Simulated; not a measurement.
Input, command and steps of a relaxation.

```yaml
crystal:
  lattice:
    - [4.5847566202, 0.0, 0.0]
    - [0.0, 2.8450197705, 0.0]
    - [0.0, 0.0, 4.8204826312]
  atoms:
    - { symbol: Nb, position: [0.25, 0.0, 0.1950867668] }
    - { symbol: Nb, position: [0.75, 0.0, 0.8049132332] }
    - { symbol: Rh, position: [0.25, 0.5, 0.6866780072] }
    - { symbol: Rh, position: [0.75, 0.5, 0.3133219928] }
basis:
  ecutwfc: 420
kpoints:
  mp_grid: { grid: [12, 18, 12] }
hamiltonian:
  xc: pbesol
scf:
  occupations: { method: gaussian, width: 0.1 }
output:
  forces: true
  stress: true
  eigenvalues: true
relax:
  adjacent_minimum: "off"
  f_tol: 0.008
  max_steps: 40
  cell: { stress_tol: 0.015, fix: [a, b, gamma] }
```

```bash
dft run input.yaml --threads 1 --pin off --max-ram 2560MiB --backend cpu --events-out ev --progress --plain --runs-dir out
```

Computed with an electronic-structure code, DFT PBEsol, scalar-relativistic, plane waves, PAW.

Of 5 frames 4 are shown, positions in Å and forces in eV/Å; the SCF threshold varies from step to step. Steps run on the plane waves of an earlier cell, with a Pulay correction in the pressure. The basis is chosen afresh for the last frame, the zero of the energies, and at times for earlier ones too; energy and pressure can step there, also at an unchanged geometry. Where two frames share a geometry here, they differ by under 2 meV/atom and 0.3 GPa. The mark taken_back stands on steps that the optimiser undid.

```xyz
4
Lattice="4.5848 0.0000 0.0000 0.0000 2.8450 0.0000 0.0000 0.0000 4.8205" Properties=species:S:1:pos:R:3:forces:R:3 pbc="T T T" step=1 free_energy_over_end_meV_per_atom=0.77 pressure_GPa=-4.82
Nb    1.1462    0.0000    0.9404    0.0000    0.0000    0.1121
Nb    3.4386    0.0000    3.8801    0.0000    0.0000   -0.1121
Rh    1.1462    1.4225    3.3101    0.0000    0.0000    0.0688
Rh    3.4386    1.4225    1.5104    0.0000    0.0000   -0.0688
4
Lattice="4.5848 0.0000 0.0000 0.0000 2.8450 0.0000 0.0000 0.0000 4.7862" Properties=species:S:1:pos:R:3:forces:R:3 pbc="T T T" step=2 free_energy_over_end_meV_per_atom=1.56 pressure_GPa=-2.72 taken_back
Nb    1.1462    0.0000    0.9675    0.0000    0.0000   -0.1157
Nb    3.4386    0.0000    3.8187    0.0000    0.0000    0.1157
Rh    1.1462    1.4225    3.3173    0.0000    0.0000   -0.1581
Rh    3.4386    1.4225    1.4689    0.0000    0.0000    0.1581
4
Lattice="4.5848 0.0000 0.0000 0.0000 2.8450 0.0000 0.0000 0.0000 4.8052" Properties=species:S:1:pos:R:3:forces:R:3 pbc="T T T" step=3 free_energy_over_end_meV_per_atom=-0.01 pressure_GPa=-3.91
Nb    1.1462    0.0000    0.9523    0.0000    0.0000    0.0028
Nb    3.4386    0.0000    3.8530    0.0000    0.0000   -0.0028
Rh    1.1462    1.4225    3.3112    0.0000    0.0000   -0.0092
Rh    3.4386    1.4225    1.4941    0.0000    0.0000    0.0092
4
Lattice="4.5848 0.0000 0.0000 0.0000 2.8450 0.0000 0.0000 0.0000 4.8053" Properties=species:S:1:pos:R:3:forces:R:3 pbc="T T T" step=5 free_energy_over_end_meV_per_atom=0.00 pressure_GPa=-3.92
Nb    1.1462    0.0000    0.9522    0.0000    0.0000    0.0011
Nb    3.4386    0.0000    3.8531    0.0000    0.0000   -0.0011
Rh    1.1462    1.4225    3.3105    0.0000    0.0000   -0.0015
Rh    3.4386    1.4225    1.4947    0.0000    0.0000    0.0015
```

It took 5.1 min on 1 thread of Arm Neoverse V1, on a shared host, peak memory 0.97 GiB.